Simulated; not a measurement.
HfTiB₄: opening a crack plane

HfTiB₄, P6/mmm, a = 3.091 Å, c = 6.717 Å. The structure is a Materials Project entry; whether it is the stable form wasn't checked. The program: PBE, PAW, 420 eV, Γ-centred 17×17×4 mesh on 12 atoms, Gaussian smearing 0.15 eV; no spin polarisation. One cut on (001) per cell of 12 atoms is opened rigidly by x, between planes of B and Hf that stand 1.77 Å apart; y is the energy per area (8.274 Å², 1 eV/Å² = 16.02 J/m²).

| x (Å) | y (J/m²) |
| --- | --- |
| 0.00 | 0.000 |
| 0.50 | 1.565 |
| 1.00 | ? |
| 2.00 | 6.869 |
| 3.00 | 7.697 |
| 6.00 | 7.871 |

Fit the universal binding curve y = W[1 − (1 + x/l) e^(−x/l)] to the other rows, give the peak stress, and predict the missing value.

Least squares gives W = 7.95 J/m² and l = 0.586 Å. The stress dy/dx peaks at x = l with W/(e l) = 49.9 GPa, for rigid faces. At x = 1.00: x/l = 1.706, y = 4.045 J/m². The run gave 3.944 J/m², so the fit is 0.101 J/m² too high, within twice the rms miss on the fitted rows (0.078 J/m²).

Spin–orbit coupling is left out, which can shift energies with elements as heavy as these.

Cost: 6 runs of about 7.3 core-minutes in all, on Arm Neoverse V2 (shared hosts).